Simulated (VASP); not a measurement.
NbRh:

```
Rh Nb
1.0
     4.51000    0.00000    0.00000
     0.00000    2.81300    0.00000
     0.00000    0.00000    4.80800
Rh Nb
2 2
Direct
  0.75000 0.50000 0.32800
  0.25000 0.50000 0.67200
  0.75000 0.00000 0.81800
  0.25000 0.00000 0.18200
```

Base run:

| Quantity | Value |
| --- | --- |
| Program | VASP 6.6.1 |
| Functional | r2SCAN |
| Potentials or basis | VASP PAW PBE potentials, release 64 (Rh_pv, Nb_sv) |
| Cutoff | 520 eV |
| k mesh | 5 × 7 × 5 |
| Occupations | fermi-dirac, width 0.05 eV |
| Spin | no spin polarisation |
| Hubbard terms | Nb d U = 6 eV, Rh d U = 6 eV |

Its results: band gap on the k mesh none (metal or under the smearing width); pressure 11.3 GPa; largest force 1.302 eV/Å.

Task: The run is repeated on the same cell with these changes: hubbard terms from Nb d U = 6 eV, Rh d U = 6 eV to Nb d U = 2 eV, Rh d U = 2 eV. What comes out?

Result: Band gap on the k mesh none (metal or under the smearing width); pressure 8.6 GPa; largest force 0.752 eV/Å.

Caveats: the PAW data sets were made with another functional, which shifts forces and pressure a little; U without spin polarisation on a metal has little footing; the U is typed as a test and isn't derived for this compound.

Time and hardware: of two timed runs behind this (r2SCAN+U single point; inputs of 4 atoms), the shorter took 5 min of wall time and the longer 6.5 min, on one MPI rank of Intel Xeon Platinum 8375C (Ice Lake). Launch command: `mpirun -np 1 vasp_std > vasp.out`. The hosts were shared with other jobs.
